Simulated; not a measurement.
Input and command of a calculation (plane waves; scalar-relativistic PAW potentials unless the input names others):

```yaml
crystal:
  lattice:
    - [-3.0353520521, 3.0353520521, 3.0353520521]
    - [3.0353520521, -3.0353520521, 3.0353520521]
    - [3.0353520521, 3.0353520521, -3.0353520521]
  atoms:
    - { symbol: Ni, position: [0.0, 0.0, 0.0] }
    - { symbol: Hg, position: [0.0, 0.0, 0.5] }
    - { symbol: Hg, position: [0.5, 0.0, 0.0] }
    - { symbol: Hg, position: [0.5, 0.5, 0.5] }
    - { symbol: Hg, position: [0.0, 0.5, 0.0] }
basis:
  ecutwfc: 420
kpoints:
  mp_grid: { grid: [8, 8, 8] }
hamiltonian:
  xc: pbe
  dispersion: d3bj
  hubbard: { sites: [{ species: Ni, l: d, u_eff: 40.0 }] }
scf:
  occupations: { method: gaussian, width: 0.1 }
  max_iter: 80
output:
  forces: true
  eigenvalues: true
  stress: true
```

```bash
dft run input.yaml --threads 1 --pin off --max-ram 2560MiB --backend cpu --events-out ev --progress --plain --runs-dir out
```

Abridged log:
```
Ni: projections on atomic orbitals take those of the free atom [Ne] 3s2 3p6 3d8 4s2, of charge +0.00 (hamiltonian.pseudopotentials.projection_atoms); the dataset's partial waves leave at most 1.6e-6 of an orbital's norm unspanned inside its sphere
Hg: projections on atomic orbitals take those of the free atom [Kr 4d10 4f14] 5s2 5p6 5d10 6s2, of charge +0.00 (hamiltonian.pseudopotentials.projection_atoms); the dataset's partial waves leave at most 1.0e-4 of an orbital's norm unspanned inside its sphere
Pseudopotentials: kind: paw
Pseudopotential: Ni, paw, valence charge 18, recommended cutoff 420 eV (normal)
Pseudopotential: Hg, paw, valence charge 20, recommended cutoff 420 eV (normal)
Functional definition: PBE
Crystal: 5 atoms, lattice volume = 111.863 Å³
Basis set: ecut = 420 eV, 2171 PW (Γ), exchange–correlation on 72×72×72 points (8 copies of the dense FFT grid, shifted against one another)
Bands: 59, of which v1, the nominal top of the filled ones, is band 49 counted from 1 (48 counted from 0)
Symmetry: 48 space group operations
Space group: Im-3m (ITA 229), of the structure as read, at distance tolerance 4.8e-5 Å
k-points: 29 of 512
Initial density: superposition of atomic densities (chi_scale 0.1, normalization cell, long waves of neutral atoms under a Hubbard term (reshape's long-wave potential 0.00 eV rms, cloud 2.56 Å wide))
Initial wavefunctions: pseudopotential atomic-orbital guess
Functional: x = pbe(κ = 0.804, μ = 0.21951497), c = pbe(β = 0.06672455)
SCF iter   1: F=—  HF=-61092.941885 eV  |F-HF|=—  |Δ(HF+E_count)|=         —  Δρ=1.87e-1  dr2=3.94e1  ethr=3.10e-3  ⟨swp⟩=6.0  Hψ=5723  notcnv=0  defer=10
SCF iter   2: F=—  HF=-61089.638611 eV  |F-HF|=—  |Δ(HF+E_count)|=    3.30e0  Δρ=5.06e-2  dr2=7.62e0  ethr=3.10e-3  ⟨swp⟩=3.9  Hψ=4521  notcnv=0  defer=121
SCF iter   3: F=—  HF=-61087.791122 eV  |F-HF|=—  |Δ(HF+E_count)|=    1.85e0  Δρ=3.97e-2  dr2=3.15e0  ethr=3.10e-3  ⟨swp⟩=2.4  Hψ=3452  notcnv=0  defer=117
SCF iter   4: F=—  HF=-61086.725052 eV  |F-HF|=—  |Δ(HF+E_count)|=    1.07e0  Δρ=1.82e-2  dr2=1.88e-1  ethr=3.10e-3  ⟨swp⟩=3.0  Hψ=2962  notcnv=0  defer=117
SCF iter   5: F=—  HF=-61086.802153 eV  |F-HF|=—  |Δ(HF+E_count)|=   7.71e-2  Δρ=5.06e-3  dr2=1.74e-2  ethr=1.92e-4  ⟨swp⟩=2.1  Hψ=3267  notcnv=0  defer=118
SCF iter   6: F=—  HF=-61086.796755 eV  |F-HF|=—  |Δ(HF+E_count)|=   5.40e-3  Δρ=1.21e-3  dr2=1.19e-3  ethr=1.78e-5  ⟨swp⟩=2.0  Hψ=2899  notcnv=0  defer=118
SCF iter   7: F=—  HF=-61086.797287 eV  |F-HF|=—  |Δ(HF+E_count)|=   5.32e-4  Δρ=3.14e-4  dr2=1.19e-4  ethr=1.21e-6  ⟨swp⟩=2.0  Hψ=2429  notcnv=0  defer=118
SCF iter   8: F=—  HF=-61086.797305 eV  |F-HF|=—  |Δ(HF+E_count)|=   1.84e-5  Δρ=5.45e-5  dr2=3.88e-6  ethr=1.22e-7  ⟨swp⟩=2.0  Hψ=2423  notcnv=0  defer=118
SCF iter   9: F=—  HF=-61086.797294 eV  |F-HF|=—  |Δ(HF+E_count)|=   1.14e-5  Δρ=1.60e-5  dr2=4.65e-7  ethr=3.96e-9  ⟨swp⟩=2.0  Hψ=2632  notcnv=0  defer=118
SCF iter  10: F=-61086.797294 eV  HF=-61086.797294 eV  |F-HF|=5.44e-9  |Δ(HF+E_count)|=   5.37e-7  Δρ=2.48e-6  dr2=4.53e-9  ethr=1.02e-10  ⟨swp⟩=12.3  Hψ=8699  notcnv=0
SCF 1 converged in 10 iterations: F = -61086.797294 eV  dr2 = 4.53e-9
SCF converged after 10 iterations
Free energy (F): -61086.797294 eV
Harris-Foulkes:  -61086.797294 eV  (|F-HF|=5.44e-9)
Internal energy: -61086.782822 eV  (E = F + TS)
E sigma→0 (E₀):  -61086.790058 eV
Entropy (-TS):   -0.014473 eV (-2.895 meV/atom)
Fermi energy:    13.702383 eV
  E_disp       = -2.064886  (pairwise vdW)
--- Forces (eV/Å), atoms counted from 1 ---
  atom   1  Ni     0.00000000     0.00000000     0.00000000
  atom   2  Hg     0.00000000     0.00000000     0.00000000
  atom   3  Hg     0.00000000     0.00000000     0.00000000
  atom   4  Hg     0.00000000     0.00000000     0.00000000
  atom   5  Hg     0.00000000     0.00000000     0.00000000
--- Stress (GPa, compression-positive) ---
        3.092115       0.000000       0.000000
        0.000000       3.092115       0.000000
        0.000000       0.000000       3.092115
  P = ⅓ Tr σ = 3.0921 GPa (30.921 kbar)
Occupation matrices written to <dir>
```

**Question.** Find the fault.

**Answer.** The fault is an enormous or negative U (hamiltonian.hubbard: not typed → {"sites": [{"species": "Ni", "l": "d", "u_eff": 40.0}]}, the first being the value of the sound run). Setting it back cures it. The run converged all the same, with an energy at zero smearing 1.7 eV/atom above the reference's (the Hamiltonian itself differs), pressure 3.09 GPa, largest force 0.000 eV/Å, no gap on the mesh, so convergence alone doesn't show that an input is right. A reference run on usual settings, whose relaxation ended at this geometry, converged, and the end of its own relaxation has pressure 0.00 GPa, largest force 0.000 eV/Å, no gap on the mesh.

The run took 13 s on 1 thread of Arm Neoverse V2, on a shared host, peak memory 0.52 GiB.